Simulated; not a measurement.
# P2Pt: random packings, part 2 of 3

This session takes P2Pt and sets out to throw the atoms together at random, relax, and see how far above the crystal the cells end.

DFT PBE, scalar-relativistic, plane waves, PAW. The steps go on from the part before.

## Step 4: The relaxation

The COD entry's cell or inner coordinates are ideal or old and differ from later refinements, so a difference from it is no clean test against experiment.

input.yaml reads:

```yaml
crystal:
  lattice:
    - [5.7532809119, 0.0, 0.0]
    - [0.0, 5.7532809119, 0.0]
    - [0.0, 0.0, 5.7532809119]
  atoms:
    - { symbol: P, position: [0.390090714, 0.390090714, 0.390090714] }
    - { symbol: P, position: [0.109909286, 0.609909286, 0.890090714] }
    - { symbol: P, position: [0.890090714, 0.109909286, 0.609909286] }
    - { symbol: P, position: [0.609909286, 0.890090714, 0.109909286] }
    - { symbol: P, position: [0.609909286, 0.609909286, 0.609909286] }
    - { symbol: P, position: [0.890090714, 0.390090714, 0.109909286] }
    - { symbol: P, position: [0.109909286, 0.890090714, 0.390090714] }
    - { symbol: P, position: [0.390090714, 0.109909286, 0.890090714] }
    - { symbol: Pt, position: [0.0, 0.0, 0.0] }
    - { symbol: Pt, position: [0.5, 0.0, 0.5] }
    - { symbol: Pt, position: [0.5, 0.5, 0.0] }
    - { symbol: Pt, position: [0.0, 0.5, 0.5] }
basis:
  ecutwfc: 420
kpoints:
  mp_grid: { grid: [6, 6, 6] }
hamiltonian:
  xc: pbe
scf:
  occupations: { method: gaussian, width: 0.02 }
output:
  forces: true
  stress: true
  eigenvalues: true
relax:
  adjacent_minimum: "off"
  f_tol: 0.01
  max_steps: 80
  cell: { stress_tol: 0.05 }
```

On the command line:

```
$ dft run input.yaml --threads 2 --pin off --max-ram 4096MiB --backend cpu --events-out ev --progress --plain --runs-dir out
```

Standard output:

```text
Warning: RAYON_NUM_THREADS=2 ignored (pool sized by the plan → 2); use --threads N
Engine: dft, x86_64-unknown-linux-gnu
Pseudopotentials: kind: paw
Pseudopotential: P, paw, valence charge 5, recommended cutoff 420 eV (normal), P.paw
Pseudopotential: Pt, paw, valence charge 18, recommended cutoff 420 eV (normal), Pt.paw
Functional definition: PBE
  parameter kappa = 0.804
  parameter beta = 0.06672455060314922
  exchange = pbe_x(kappa = kappa, mu = beta*pi^2/3)
  correlation = pbe_c(beta = beta)
Crystal: 12 atoms, lattice volume = 190.435 Å³
Basis set: ecut = 420 eV, 3743 PW (Γ), exchange–correlation on 80×80×80 points (8 copies of the dense FFT grid, shifted against one another)
Bands: 68, of which v1, the nominal top of the filled ones, is band 56 counted from 1 (55 counted from 0)
Symmetry: 24 space group operations
Space group: Pa-3 (ITA 205), of the structure as read, at distance tolerance 5.8e-5 Å
k-points: 24 of 216
Non-local potential: P, projectors of the file, l = 0: 2, l = 1: 2, l = 2: 2
Non-local potential: Pt, projectors of the file, l = 0: 3, l = 1: 2, l = 2: 2, l = 3: 1
PAW form: soft (Blöchl's): semilocal exchange-correlation on the pseudo side does not see the compensation charge
PAW one-centre angular grid: P, 110 points (default); XC on 64 Gauss nodes
PAW one-centre angular grid: Pt, 590 points (default); XC on 64 Gauss nodes
Initial density: superposition of atomic densities (neutral atoms: chi_scale 0, normalization atom), corrected by the library's trained network
Initial wavefunctions: pseudopotential atomic-orbital guess
Functional: x = pbe(κ = 0.804, μ = 0.2195149727645171), c = pbe(β = 0.06672455060314922)
SCF iter   1: F=—  HF=-56146.144758 eV  |F-HF|=—  |Δ(HF+E_count)|=         —  Δρ=5.11e-3  dr2=7.16e-2  ethr=1.77e-3  ⟨swp⟩=8.5  Hψ=7475  notcnv=0  defer=4
preconditioner: auto → Resta (q_TF=auto, 2.497 Å⁻¹)  ε∞=9.0  [insulator: Δε(μ)=1.191 eV  Ē_g=8.501 eV  σ=0.020 eV  W_gap=1.00  n_scr=56 (ndim 8)  ℏωp=24.1 eV  f_vac=0.000  D(μ)=0.00/eV (n_scr^D=0)  ε∞_Penn≈9.0]
SCF iter   2: F=—  HF=-56146.131502 eV  |F-HF|=—  |Δ(HF+E_count)|=   1.33e-2  Δρ=2.44e-3  dr2=1.53e-2  ethr=6.40e-5  ⟨swp⟩=2.2  Hψ=2552  notcnv=0  defer=132
SCF iter   3: F=—  HF=-56146.128175 eV  |F-HF|=—  |Δ(HF+E_count)|=   3.33e-3  Δρ=4.35e-4  dr2=2.69e-4  ethr=1.36e-5  ⟨swp⟩=2.1  Hψ=2497  notcnv=0  defer=133
SCF iter   4: F=—  HF=-56146.128159 eV  |F-HF|=—  |Δ(HF+E_count)|=   1.65e-5  Δρ=1.17e-4  dr2=2.77e-5  ethr=2.40e-7  ⟨swp⟩=2.0  Hψ=2461  notcnv=0  defer=133
SCF iter   5: F=—  HF=-56146.128070 eV  |F-HF|=—  |Δ(HF+E_count)|=   8.82e-5  Δρ=3.52e-5  dr2=1.71e-6  ethr=2.47e-8  ⟨swp⟩=2.2  Hψ=2275  notcnv=0  defer=133
SCF iter   6: F=-56146.128071 eV  HF=-56146.128071 eV  |F-HF|=4.82e-9  |Δ(HF+E_count)|=   6.72e-7  Δρ=4.01e-6  dr2=3.43e-8  ethr=8.93e-11  ⟨swp⟩=10.1  Hψ=8566  notcnv=0
SCF 1 converged in 6 iterations: F = -56146.128071 eV  dr2 = 3.43e-8
relax step   1: F+E_penalty+E_count = -56146.12807112 eV  Δ(F+E_penalty+E_count) = +0.000e0 eV  max|allowed force component| = 4.322e-2 eV/Å  Δτ_max = 0.0000 Å  P = +0.027 GPa  Ω = 190.435 Å³  (6 SCF iters, dr2 threshold 1.00e-7 eV, accepted)
Crystal: 12 atoms, lattice volume = 190.332 Å³
Initial density: handed on by an earlier stage of this run
Initial wavefunctions: those handed on with the density
iter 1 solved again at ethr=2.18e-8 eV; its pass at ethr=3.10e-3 eV (dr2=2.44e-5 eV) is discarded
SCF iter   1: F=—  HF=-56146.128971 eV  |F-HF|=—  |Δ(HF+E_count)|=         —  Δρ=1.90e-4  dr2=3.55e-5  ethr=2.18e-8  ⟨swp⟩=3.0  Hψ=6941  notcnv=0
preconditioner: auto → Resta (q_TF=auto, 2.498 Å⁻¹)  ε∞=9.0  [insulator: Δε(μ)=1.149 eV  Ē_g=8.518 eV  σ=0.020 eV  W_gap=1.00  n_scr=56 (ndim 8)  ℏωp=24.1 eV  f_vac=0.000  D(μ)=0.00/eV (n_scr^D=0)  ε∞_Penn≈9.0]
SCF iter   2: F=—  HF=-56146.128877 eV  |F-HF|=—  |Δ(HF+E_count)|=   9.42e-5  Δρ=1.02e-4  dr2=9.13e-6  ethr=2.18e-8  ⟨swp⟩=2.1  Hψ=2503  notcnv=0
iter 3 did not close the SCF: its close was put off for the readings that it lacked (scf_convergence_deferred on its scf_iter line)
SCF iter   3: F=-56146.128877 eV  HF=-56146.128877 eV  |F-HF|=3.08e-8  |Δ(HF+E_count)|=   2.80e-7  Δρ=1.10e-5  dr2=1.14e-7  ethr=8.15e-9  ⟨swp⟩=2.0  Hψ=2469  notcnv=0
iter 4 did not close the SCF: its close was put off for the readings that it lacked (scf_convergence_deferred on its scf_iter line)
SCF iter   4: F=-56146.128877 eV  HF=-56146.128877 eV  |F-HF|=2.03e-9  |Δ(HF+E_count)|=   3.82e-8  Δρ=2.04e-6  dr2=6.34e-9  ethr=1.02e-10  ⟨swp⟩=2.0  Hψ=2622  notcnv=0
iter 5 did not close the SCF: its close was put off for the readings that it lacked (scf_convergence_deferred on its scf_iter line)
SCF iter   5: F=-56146.128877 eV  HF=-56146.128877 eV  |F-HF|=1.16e-10  |Δ(HF+E_count)|=   2.82e-9  Δρ=3.29e-7  dr2=1.92e-10  ethr=5.66e-12  ⟨swp⟩=2.0  Hψ=2539  notcnv=0
SCF iter   6: F=-56146.128877 eV  HF=-56146.128877 eV  |F-HF|=1.46e-11  |Δ(HF+E_count)|=  1.60e-10  Δρ=7.38e-8  dr2=1.05e-11  ethr=1.00e-12  ⟨swp⟩=2.7  Hψ=4278  notcnv=0
SCF 2 converged in 6 iterations: F = -56146.128877 eV  dr2 = 1.05e-11
relax step   2: F+E_penalty+E_count = -56146.12887671 eV  Δ(F+E_penalty+E_count) = -8.056e-4 eV  max|allowed force component| = 1.540e-2 eV/Å  Δτ_max = 0.0020 Å  P = +0.092 GPa  Ω = 190.332 Å³  energy of the carried Pulay correction = +3.204e-5 eV  (6 SCF iters, dr2 threshold 1.17e-7 eV, accepted)
Crystal: 12 atoms, lattice volume = 190.432 Å³
iter 1 solved again at ethr=3.22e-8 eV; its pass at ethr=3.10e-3 eV (dr2=3.60e-5 eV) is discarded
SCF iter   1: F=—  HF=-56146.129086 eV  |F-HF|=—  |Δ(HF+E_count)|=         —  Δρ=1.37e-4  dr2=4.17e-5  ethr=3.22e-8  ⟨swp⟩=3.2  Hψ=7160  notcnv=0
preconditioner: auto → Resta (q_TF=auto, 2.497 Å⁻¹)  ε∞=9.0  [insulator: Δε(μ)=1.145 eV  Ē_g=8.513 eV  σ=0.020 eV  W_gap=1.00  n_scr=56 (ndim 8)  ℏωp=24.1 eV  f_vac=0.000  D(μ)=0.00/eV (n_scr^D=0)  ε∞_Penn≈9.0]
SCF iter   2: F=—  HF=-56146.128996 eV  |F-HF|=—  |Δ(HF+E_count)|=   8.99e-5  Δρ=7.46e-5  dr2=1.21e-5  ethr=3.22e-8  ⟨swp⟩=1.0  Hψ=1634  notcnv=0
SCF iter   3: F=—  HF=-56146.128981 eV  |F-HF|=—  |Δ(HF+E_count)|=   1.55e-5  Δρ=7.07e-6  dr2=6.80e-8  ethr=1.08e-8  ⟨swp⟩=2.2  Hψ=2500  notcnv=0
iter 4 did not close the SCF: its close was put off for the readings that it lacked (scf_convergence_deferred on its scf_iter line)
SCF iter   4: F=-56146.128981 eV  HF=-56146.128981 eV  |F-HF|=8.73e-11  |Δ(HF+E_count)|=   3.60e-9  Δρ=1.75e-6  dr2=5.62e-9  ethr=6.07e-11  ⟨swp⟩=2.0  Hψ=2580  notcnv=0
iter 5 did not close the SCF: its close was put off for the readings that it lacked (scf_convergence_deferred on its scf_iter line)
SCF iter   5: F=-56146.128981 eV  HF=-56146.128981 eV  |F-HF|=3.64e-11  |Δ(HF+E_count)|=   1.39e-9  Δρ=2.87e-7  dr2=1.36e-10  ethr=5.01e-12  ⟨swp⟩=2.0  Hψ=2652  notcnv=0
SCF iter   6: F=-56146.128981 eV  HF=-56146.128981 eV  |F-HF|=1.46e-11  |Δ(HF+E_count)|=  8.73e-11  Δρ=5.41e-8  dr2=6.81e-12  ethr=1.00e-12  ⟨swp⟩=3.2  Hψ=4399  notcnv=0
SCF 3 converged in 6 iterations: F = -56146.128981 eV  dr2 = 6.81e-12
relax step   3: F+E_penalty+E_count = -56146.12898076 eV  Δ(F+E_penalty+E_count) = -1.041e-4 eV  max|allowed force component| = 1.847e-4 eV/Å  Δτ_max = 0.0011 Å  P = -0.016 GPa  Ω = 190.432 Å³  energy of the carried Pulay correction = +1.079e-6 eV  (6 SCF iters, dr2 threshold 2.13e-8 eV, accepted)
Initial wavefunctions: pseudopotential atomic-orbital guess (no wavefunctions were taken with the density)
iter 1 solved again at ethr=2.31e-7 eV; its pass at ethr=3.10e-3 eV (dr2=2.59e-4 eV) is discarded
SCF iter   1: F=—  HF=-56146.129072 eV  |F-HF|=—  |Δ(HF+E_count)|=         —  Δρ=1.09e-6  dr2=1.15e-9  ethr=2.31e-7  ⟨swp⟩=3.7  Hψ=11866  notcnv=0
eigensolver tolerance schedule: the retry pair's looser diagonalisation over-reported the residual by 224666.88 of it (diagonalisation noise at an unbounded share of the residual, at the tolerance the schedule requests for it); recorded, not acted on — ethr = c·dr2/N_el stays at c = 1.0e-1
preconditioner: auto → Resta (q_TF=auto, 2.497 Å⁻¹)  ε∞=9.0  [insulator: Δε(μ)=1.146 eV  Ē_g=8.513 eV  σ=0.020 eV  W_gap=1.00  n_scr=56 (ndim 8)  ℏωp=24.1 eV  f_vac=0.000  D(μ)=0.00/eV (n_scr^D=0)  ε∞_Penn≈9.0]
SCF iter   2: F=—  HF=-56146.128981 eV  |F-HF|=—  |Δ(HF+E_count)|=   9.08e-5  Δρ=4.82e-7  dr2=1.95e-10  ethr=1.03e-12  ⟨swp⟩=4.5  Hψ=4790  notcnv=0
iter 3 did not close the SCF: its close was put off for the readings that it lacked (scf_convergence_deferred on its scf_iter line)
SCF iter   3: F=-56146.128981 eV  HF=-56146.128981 eV  |F-HF|=0.00e0  |Δ(HF+E_count)|=  2.91e-11  Δρ=3.29e-7  dr2=9.13e-11  ethr=1.00e-12  ⟨swp⟩=1.0  Hψ=1633  notcnv=0
iter 4 did not close the SCF: its close was put off for the readings that it lacked (scf_convergence_deferred on its scf_iter line)
SCF iter   4: F=-56146.128981 eV  HF=-56146.128981 eV  |F-HF|=2.18e-11  |Δ(HF+E_count)|=  2.18e-11  Δρ=6.30e-8  dr2=3.45e-12  ethr=1.00e-12  ⟨swp⟩=1.0  Hψ=1633  notcnv=0
iter 5 did not close the SCF: its close was put off for the readings that it lacked (scf_convergence_deferred on its scf_iter line)
SCF iter   5: F=-56146.128981 eV  HF=-56146.128981 eV  |F-HF|=7.28e-12  |Δ(HF+E_count)|=    0.00e0  Δρ=2.54e-8  dr2=6.07e-13  ethr=1.00e-12  ⟨swp⟩=1.0  Hψ=1633  notcnv=0
iter 6 did not close the SCF: its close was put off for the readings that it lacked (scf_convergence_deferred on its scf_iter line)
SCF iter   6: F=-56146.128981 eV  HF=-56146.128981 eV  |F-HF|=2.91e-11  |Δ(HF+E_count)|=  1.46e-11  Δρ=1.38e-8  dr2=1.67e-13  ethr=1.00e-12  ⟨swp⟩=1.1  Hψ=1634  notcnv=0
SCF iter   7: F=-56146.128981 eV  HF=-56146.128981 eV  |F-HF|=3.64e-11  |Δ(HF+E_count)|=  4.37e-11  Δρ=8.40e-9  dr2=6.56e-14  ethr=1.00e-12  ⟨swp⟩=3.4  Hψ=4578  notcnv=0
SCF 4 converged in 7 iterations: F = -56146.128981 eV  dr2 = 6.56e-14
relax step   4: F+E_penalty+E_count = -56146.12898076 eV  Δ(F+E_penalty+E_count) = -2.910e-11 eV  max|allowed force component| = 1.846e-4 eV/Å  Δτ_max = 0.0000 Å  P = -0.016 GPa  Ω = 190.432 Å³  stress off target by 1.63e-2 GPa  SCF on the basis re-selected at this cell (its energy is not comparable with the rows above)  (7 SCF iters)
basis re-selected at this cell: Δ(F+E_penalty+E_count) = -2.910e-11 eV, ΔP = +0.000 GPa vs the last step (what re-selecting the basis moved, of the pressure what is left beyond the Pulay correction that the steps carried, after the strain that the cell walked since its last selection, with what the two solves' SCF thresholds leave and, on support functions, any second-order correction that the steps lacked; it is no measure of the basis error at this ecutwfc). This SCF's stress stands 1.63e-2 GPa from its target on what of the cell is left free (relax.cell.stress_tol is 5.00e-2 GPa) and its largest allowed force component is 1.85e-4 eV/Å (relax.f_tol is 1.00e-2 eV/Å): within both
SCF converged after 7 iterations
Free energy (F): -56146.128981 eV
Harris-Foulkes:  -56146.128981 eV  (|F-HF|=3.64e-11)
Internal energy: -56146.128981 eV  (E = F + TS)
E sigma→0 (E₀):  -56146.128981 eV
Fermi energy:    14.043002 eV
--- Per-component energies (eV) ---
  E_band       = -990.773707
  E_kinetic    = 3118.889808
  E_local      = -9760.071595  (includes V_loc(G=0)·N_el)
  E_nonlocal   = 1050.188108
  E_hartree    = 3759.931118
  E_xc         = -1548.716740
  E_vxc        = -1710.901947  (∫ρ·V_xc dr)
  E_paw        = -42365.441673  (= ΣΔE_a)
  E_vpaw       = -1208.741121  (= ΣTr[D̂ρ^β])
  E_aug_tail   = 0.000810  (compensation charges beyond the density's cutoff)
  E_ewald      = -10400.908818
  E_smearing   = -0.000000  (= −TS)
  E_closure    = 0.000000  (closes the sum)
  Σ components = -56146.128981   (vs F -56146.128981, Δ=0.00e0)
--- Forces (eV/Å), atoms counted from 1 ---
  atom   1  P      0.00018457     0.00018457     0.00018457
  atom   2  P     -0.00018457    -0.00018457     0.00018457
  atom   3  P      0.00018457    -0.00018457    -0.00018457
  atom   4  P     -0.00018457     0.00018457    -0.00018457
  atom   5  P     -0.00018457    -0.00018457    -0.00018457
  atom   6  P      0.00018457     0.00018457    -0.00018457
  atom   7  P     -0.00018457     0.00018457     0.00018457
  atom   8  P      0.00018457    -0.00018457     0.00018457
  atom   9  Pt     0.00000000    -0.00000000    -0.00000000
  atom  10  Pt    -0.00000000    -0.00000000    -0.00000000
  atom  11  Pt    -0.00000000    -0.00000000    -0.00000000
  atom  12  Pt     0.00000000    -0.00000000     0.00000000
  max |Σ_I F_I| component: 1.85e-17 eV/Å
--- Stress (GPa, compression-positive) ---
       -0.016282      -0.000000       0.000000
       -0.000000      -0.016282       0.000000
        0.000000       0.000000      -0.016282
  P = ⅓ Tr σ = -0.0163 GPa (-0.163 kbar)
--- Band table (eV; the first three rows and the last of 24) ---
  k-point 0: bands = ["-85.8077", "-85.8077", "-85.8077", "-85.8077", "-40.0393", "-40.0393", "-40.0393", "-40.0378", "-40.0378", "-40.0370", "-40.0370", "-40.0370", "-39.9176", "-39.9175", "-39.9175", "-39.9175", "-0.7289", "1.3118", "1.3118", "1.3118", "4.2433", "4.2433", "4.2433", "5.8236", "6.8335", "6.8335", "6.8335", "7.7417", "7.7417", "7.7417", "7.9832", "7.9832", "8.5580", "8.5580", "8.5580", "9.1015", "9.1015", "9.1015", "9.4992", "9.4992", "9.4992", "9.7708", "9.8112", "9.8112", "10.0619", "10.0619", "10.2016", "10.2016", "10.2016", "10.6011", "10.7973", "10.7973", "10.7973", "12.1518", "12.1518", "12.1518", "14.8653", "14.8653", "14.8653", "15.4403", "17.8767", "17.8767", "17.8767", "18.4939", "18.4939", "18.4939", "19.0223", "19.0223"]
  k-point 1: bands = ["-85.8077", "-85.8077", "-85.8077", "-85.8077", "-40.0392", "-40.0392", "-40.0391", "-40.0379", "-40.0378", "-40.0371", "-40.0371", "-40.0371", "-39.9176", "-39.9175", "-39.9175", "-39.9175", "-0.6159", "1.1620", "1.3731", "1.3763", "4.1067", "4.2087", "4.2242", "5.3642", "6.8976", "6.9445", "7.0096", "7.7883", "7.8223", "7.8435", "7.8604", "7.9966", "8.0064", "8.3663", "8.4507", "8.9748", "8.9756", "9.3554", "9.4624", "9.4859", "9.6741", "9.7085", "9.7564", "10.0528", "10.1498", "10.1995", "10.2064", "10.2788", "10.5299", "10.5456", "10.8761", "10.9128", "11.1960", "12.1249", "12.2275", "12.6788", "14.8489", "14.8503", "14.8694", "15.6587", "17.5674", "17.5781", "17.6825", "17.9337", "18.1373", "18.4275", "18.6191", "18.9398"]
  k-point 2: bands = ["-85.8077", "-85.8077", "-85.8077", "-85.8077", "-40.0389", "-40.0389", "-40.0389", "-40.0382", "-40.0376", "-40.0374", "-40.0374", "-40.0372", "-39.9176", "-39.9175", "-39.9175", "-39.9175", "-0.2907", "0.7417", "1.5117", "1.5187", "3.9918", "4.1501", "4.1580", "4.6849", "6.9015", "7.0066", "7.1004", "7.2902", "7.4854", "7.9239", "7.9328", "8.0165", "8.0215", "8.5028", "8.5935", "8.7232", "8.9753", "9.2991", "9.3178", "9.3365", "9.7400", "9.7504", "9.9578", "10.0517", "10.1992", "10.2248", "10.2657", "10.2862", "10.9548", "11.0343", "11.3496", "11.4169", "11.9620", "12.0260", "12.4054", "13.0992", "14.9213", "15.0579", "15.1223", "16.0047", "16.0734", "17.0195", "17.5239", "17.6574", "17.9150", "18.0064", "18.6514", "18.7149"]
  k-point 23: bands = ["-85.8077", "-85.8077", "-85.8077", "-85.8077", "-40.0392", "-40.0392", "-40.0392", "-40.0392", "-40.0369", "-40.0369", "-40.0369", "-40.0369", "-39.9175", "-39.9175", "-39.9175", "-39.9175", "1.4376", "1.4376", "1.4376", "1.4376", "2.9169", "2.9169", "2.9169", "2.9169", "6.6689", "6.6689", "6.6689", "6.6689", "7.5182", "7.5182", "7.5182", "7.5182", "9.5431", "9.5431", "9.5431", "9.5431", "9.8212", "9.8212", "9.8212", "9.8212", "9.9474", "9.9474", "9.9474", "9.9474", "10.1137", "10.1137", "10.1137", "10.1137", "12.5347", "12.5347", "12.5347", "12.5347", "12.7874", "12.7874", "12.7874", "12.7874", "14.6156", "14.6156", "14.6156", "14.6156", "16.2224", "16.2224", "16.2224", "16.2224", "18.0045", "18.0045", "18.0045", "18.0045"]
--- Relaxed structure (3 steps of the walk, 3 accepted, 1 SCFs on fresh bases) ---
  F+E_penalty+E_count = -56146.12898076 eV   max|allowed force component| = 1.846e-4 eV/Å   (the final SCF, on the basis selected at the relaxed cell)
  cell:  # Å, volume = 190.4315 Å³
    - [5.753245885298367, -2.0543252740130515e-33, 0.0]
    - [-2.0543252740130515e-33, 5.753245885298367, 0.0]
    - [0.0, 0.0, 5.753245885298367]
  atoms:
    - { symbol: P, position: [0.38978360500159803, 0.38978360500159803, 0.38978360500159803] }
    - { symbol: P, position: [0.11021639499840197, 0.6102163949984021, 0.8897836050015981] }
    - { symbol: P, position: [0.8897836050015981, 0.11021639499840197, 0.6102163949984021] }
    - { symbol: P, position: [0.6102163949984021, 0.8897836050015981, 0.11021639499840197] }
    - { symbol: P, position: [0.6102163949984021, 0.6102163949984021, 0.6102163949984021] }
    - { symbol: P, position: [0.8897836050015981, 0.38978360500159803, 0.11021639499840197] }
    - { symbol: P, position: [0.11021639499840197, 0.8897836050015981, 0.38978360500159803] }
    - { symbol: P, position: [0.38978360500159803, 0.11021639499840197, 0.8897836050015981] }
    - { symbol: Pt, position: [3.140822859999045e-21, 9.422468579997171e-21, 1.5704114299995287e-20] }
    - { symbol: Pt, position: [0.5, 9.422468579997167e-21, 0.5] }
    - { symbol: Pt, position: [0.5, 0.5, 1.5704114299995272e-20] }
    - { symbol: Pt, position: [3.1408228599990702e-21, 0.5, 0.5] }
```

Wall time 56 s (2 threads of Intel Xeon Platinum 8488C (Sapphire Rapids), shared host); peak memory 0.68 GiB.

Step by step:

```csv
step,energy from step 1 (eV/cell),largest force component (eV/Å),pressure (GPa),volume (Å³)
1,0.0000,0.0432,0.03,190.43
2,-0.0008,0.0154,0.09,190.33
3,-0.0009,0.0002,-0.02,190.43
4,-0.0009,0.0002,-0.02,190.43
```

Step 1 is the start. Step 4 repeats the geometry before it on a plane-wave basis chosen anew for that cell, so its energy need not be comparable with the rows above.

|  | before | after | change |
| --- | --- | --- | --- |
| a (Å) | 5.753 | 5.753 | 0.0 % |
| b (Å) | 5.753 | 5.753 | 0.0 % |
| c (Å) | 5.753 | 5.753 | 0.0 % |
| volume (Å³/atom) | 15.87 | 15.87 | 0.0 % |
| shortest distance (Å) | 2.190 | 2.197 | +0.3 % |
| space group (0.01 Å) | Pa-3 | Pa-3 | same |

Forces and stress were held to the start's 24 operations: a distortion of lower symmetry was not tested.

## Step 5: Cell: atoms packed at random at 1.25 times the crystal's volume

6 P, 3 Pt were thrown into a skewed cell at random, at 1.25 times a reference volume of the solid, and pushed apart as soft spheres.

The cell holds 6 P, 3 Pt: a = 5.499 Å, b = 5.826 Å, c = 5.631 Å, α = 90.88°, β = 94.07°, γ = 82.85°.

## Step 6: Relaxing on a coarse mesh

A cheap relaxation: coarse mesh, no symmetry, loose thresholds.

input.yaml reads:

```yaml
crystal:
  lattice:
    - [5.484234, 0.352126, -0.196595]
    - [0.352126, 5.815187, -0.038217]
    - [-0.196595, -0.038217, 5.626977]
  atoms:
    - { symbol: P, position: [0.5837832382, 0.3881325205, 0.5405076506] }
    - { symbol: P, position: [0.9432512748, 0.0415042986, 0.5258614587] }
    - { symbol: P, position: [0.4167319371, 0.7240212156, 0.640433257] }
    - { symbol: P, position: [0.3303535919, 0.3368737876, 0.9194278151] }
    - { symbol: P, position: [0.9010160592, 0.5533679997, 0.8177827947] }
    - { symbol: P, position: [0.9186811514, 0.770544742, 0.1955422389] }
    - { symbol: Pt, position: [0.8215510758, 0.3645482484, 0.1899917733] }
    - { symbol: Pt, position: [0.3484615427, 0.091303774, 0.3536391632] }
    - { symbol: Pt, position: [0.1595362527, 0.9499969336, 0.9159843133] }
  symmetry: { detect: false }
basis:
  ecutwfc: 420
kpoints:
  mp_grid: { grid: [3, 2, 3], shift: [0.0, 0.5, 0.0] }
hamiltonian:
  xc: pbe
scf:
  occupations: { method: gaussian, width: 0.1 }
  lower_state_search: "off"
output:
  forces: true
  stress: true
  eigenvalues: true
relax:
  adjacent_minimum: "off"
  f_tol: 0.04
  max_steps: 70
  cell: { stress_tol: 0.3 }
```

On the command line:

```
$ dft run input.yaml --threads 2 --pin off --max-ram 4096MiB --backend cpu --events-out ev --progress --plain --runs-dir out
```

Standard output, shortened:

```text
Warning: RAYON_NUM_THREADS=2 ignored (pool sized by the plan → 2); use --threads N
[...]
[... 4 set-up lines as earlier in the session ...]
[...]
Crystal: 9 atoms, lattice volume = 178.530 Å³
[...]
relax step  14: F+E_penalty+E_count = -42105.53543040 eV  Δ(F+E_penalty+E_count) = -8.744e-3 eV  max|allowed force component| = 1.347e-1 eV/Å  Δτ_max = 0.0431 Å  P = +0.056 GPa  Ω = 165.534 Å³  energy of the carried Pulay correction = +2.778e-3 eV  (7 SCF iters, dr2 threshold 9.00e-7 eV, accepted)
```

[end of part 2 of 3]
